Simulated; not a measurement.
**Lattice vibrations of HCl at Γ**

These are results of DFT PBE, scalar-relativistic, plane waves, PAW, not measurements. Settings: 420 eV plane-wave cutoff, Γ-centred 10×10×10 mesh, fixed occupations. No spin polarisation. Phonons by linear response, acoustic sum rule imposed.

The cell, relaxed at this level:
```
CELL_PARAMETERS angstrom
0.00000 4.14228 4.14227
1.53854 0.00000 4.14227
1.53854 4.14228 0.00000
ATOMIC_POSITIONS crystal
H 0.00000 0.00000 0.00000
Cl 0.50000 0.50000 0.50000
```

The crystal is built of chains and no dispersion correction was added, so the binding between them is poorly described, and with it their spacing and whatever depends on it. The run warned that the force constants aren't converged on this k mesh, so the frequencies and all that is formed from them are rough.

(1) Is this structure stable against zone-centre distortions?

(2) List the optical modes at Γ without the LO field (i marks imaginary ones).

Answers

(1) No: 3 of the 3 optical modes are imaginary.

(2)
```tsv
frequency (cm⁻¹)	degeneracy	IR intensity of the level ((D/Å)²/amu)
2087i	1	941.84
899i	2	2.71
```

The PBE phonon run behind this took 2.7 min on one thread (processor not recorded). The program was a development build.
